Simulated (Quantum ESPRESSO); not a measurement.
## CuCl2: zone-centre phonons under several settings

```
CELL_PARAMETERS angstrom
4.52065 0.00000 0.00000
0.00000 4.52065 0.00000
0.00000 0.00000 4.31771
ATOMIC_POSITIONS crystal
Cu 0.00000 0.00000 0.00000
Cl 0.00000 0.50000 0.00000
Cl 0.50000 0.00000 0.00000
```

Measurements of this composition are mostly on another form, of space group No. 12.

All runs used Quantum ESPRESSO 7.5; k mesh 5 × 5 × 5; relaxed cell; no spin polarisation.

```tsv
level	potentials	cutoff (eV)	occupations	volume (Å³/atom)	lowest optical mode without the field (cm⁻¹)	highest optical mode without the field (cm⁻¹)
PBE	SG15 PBE 1.2	1197	gaussian, width 0.272 eV	?	?	?
LDA	GBRV 1.5 LDA	762	cold, width 0.136 eV	23.37	100i	377
```

Task: What stands in the row left open?

Result: Volume 32.09 Å³/atom; lowest optical mode without the field 88i cm⁻¹; highest optical mode without the field 314 cm⁻¹.

Values marked i are imaginary: the cell is unstable against those modes at that level, or the meshes are too thin.

Caveats: the mesh is thin for the phonons of a metal; some modes are imaginary; the layers were relaxed without a dispersion term, so their spacing and the soft interlayer modes are unreliable; an odd number of electrons without spin polarisation forces a metal; a magnetic or distorted state may lie lower; the run has no spin polarisation.

For the row left open. Caveat: the mesh is thin for the phonons of a metal; this potential file gives levels or pressures that part from those of other sets; some modes are imaginary; the layers were relaxed without a dispersion term, so their spacing and the soft interlayer modes are unreliable; this functional lacks dispersion, which binds the layers, so the pressure and a relaxed spacing across them are unreliable; an odd number of electrons without spin polarisation forces a metal; a magnetic or distorted state may lie lower; the run has no spin polarisation.

Wall times: LDA phonon run, 35 min on one thread of Arm Neoverse V1; PBE phonon run, 41 min on one thread of Arm Neoverse V2. Each time covers all that its run computed. The hosts were shared, so the times are rough.
